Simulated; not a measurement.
NaMgF3:

```
Mg Na F
1.0
     3.95084    0.00000    0.00000
     0.00000    3.95084    0.00000
     0.00000    0.00000    3.95084
Mg Na F
1 1 3
Direct
  0.50000 0.50000 0.50000
  0.00000 0.00000 0.00000
  0.00000 0.50000 0.50000
  0.50000 0.00000 0.50000
  0.50000 0.50000 0.00000
```

The cell comes from a database or a generator and needn't be the stable form of this composition.

- Program: an electronic-structure code
- Task: relaxation of cell and atoms
- Functional: PBEsol
- Potentials or basis: built-in PAW
- Cutoff: 420 eV (not typed: the program's choice for these potentials)
- k mesh: 7 × 7 × 7
- Occupations: fermi-dirac, width 0.05 eV
- Spin: no spin polarisation

At the start: volume 12.33 Å³/atom.

Problem. Where does the relaxation end?

Solution. It ends after 6 steps and the volume is 11.93 Å³/atom (-3.3 %); space group Pm-3m (No. 221, to 0.05 Å).

Step by step:
```
step  energy change (eV)  largest force (eV/Å)  volume (Å³)
   1              0.0000                0.0000        61.67
   2             -0.0118                0.0000        60.90
   3             -0.0207                0.0000        59.78
   4             -0.0149                0.0000        59.78
   5             -0.0154                0.0000        59.65
   6             -0.0147                0.0000        59.65
```

Final structure:
```cif
data_structure
_symmetry_space_group_name_H-M 'P 1'
_symmetry_Int_Tables_number 1
_cell_length_a 3.9073
_cell_length_b 3.9073
_cell_length_c 3.9073
_cell_angle_alpha 90.000
_cell_angle_beta 90.000
_cell_angle_gamma 90.000
_cell_volume 59.65
loop_
_atom_site_label
_atom_site_type_symbol
_atom_site_fract_x
_atom_site_fract_y
_atom_site_fract_z
_atom_site_occupancy
Mg1 Mg 0.50000 0.50000 0.50000 1
Na1 Na 0.00000 0.00000 0.00000 1
F1 F 0.00000 0.50000 0.50000 1
F2 F 0.50000 0.00000 0.50000 1
F3 F 0.50000 0.50000 0.00000 1
```

Caveat: the plane-wave basis is chosen anew once the cell has moved, so the energies of steps on either side of that aren't comparable; the pressure holds a Pulay correction of +0.6 GPa for the finite cutoff; the PAW data sets come from PBE, with cores solved anew for the run's functional, which leaves a small shift of forces and pressure.

The PBEsol cell relaxation behind this (5 atoms in its input) took 6 s of wall time on 2 threads of AMD EPYC 7R43 (Zen 3), with a peak memory of 0.38 GiB. Command: `dft run input.yaml --threads 2 --pin off --max-ram 5632MiB --backend cpu --events-out ev --progress --plain --runs-dir out`. The host was shared, so the time is rough. The program was a development build.
